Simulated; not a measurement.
Calculated ⁶⁷Zn nuclear quadrupole resonance for Ti3Zn2O8

Cell: a Materials Project structure (computed, not necessarily an observed phase), taken as it stands.

```cif
data_Ti3Zn2O8
_symmetry_space_group_name_H-M 'P6_3mc'
_symmetry_Int_Tables_number 186
_cell_length_a 5.9669
_cell_length_b 5.9669
_cell_length_c 9.5532
_cell_angle_alpha 90.000
_cell_angle_beta 90.000
_cell_angle_gamma 120.000
loop_
_atom_site_label
_atom_site_type_symbol
_atom_site_symmetry_multiplicity
_atom_site_Wyckoff_symbol
_atom_site_fract_x
_atom_site_fract_y
_atom_site_fract_z
Ti Ti 6 c 0.8373 0.1627 0.7435
Zn7 Zn 2 b 0.3333 0.6667 0.5288
Zn9 Zn 2 b 0.3333 0.6667 0.9177
O11 O 6 c 0.1629 0.3259 0.6457
O17 O 6 c 0.4819 0.9639 0.3656
O21 O 2 a 0.0000 0.0000 0.8498
O23 O 2 b 0.6667 0.3333 0.6329
```

One atom of each set is listed.

Method: Kohn–Sham DFT, PBE, plane waves and PAW, scalar-relativistic, 420 eV cutoff, Γ-centred 5×5×3 k-points, Fermi–Dirac smearing 0.02 eV.

⁶⁷Zn: I = 5/2, Q = 122.0 mb (year-2017 value). Static lattice, zero field.

Sites with a gradient: Zn7 (2 atoms; 6 O at 2.09–2.19 Å); Zn9 (2 atoms; 4 O at 1.97–2.06 Å; also 3 O at 3.14 Å).

(1) The simulated spectrum has lines at 0.649, 1.30, 1.70, 3.41 MHz. Sort them into the sets that belong together, and say which site each set most likely comes from.

Answers

(1) For I = 5/2 and η = 0 the lines are 3|C_Q|/20 and twice that; η pulls their ratio below 2. Zn7: 0.649, 1.30 MHz (|C_Q| = 4.33 MHz, η = 0.00). Zn9: 1.70, 3.41 MHz (|C_Q| = 11.4 MHz, η = 0.00).

The sites follow from the calculation. An axis of threefold or higher order runs through Zn7 and Zn9, so V_zz lies along it and η is zero. Like point charges on the first shell alone (each adding as 1/d³) would put Zn7 above Zn9: the covalent part of each bond and the atoms beyond the first shell count as well.

The run took 73 s of wall time (73 s of CPU time) and 0.75 GiB at its peak, on 1 thread of Arm Neoverse V1 (aarch64; 8 cores open to the job, memory cap 2.5 GiB, no GPU), a shared host with a load of 0.5 a core.
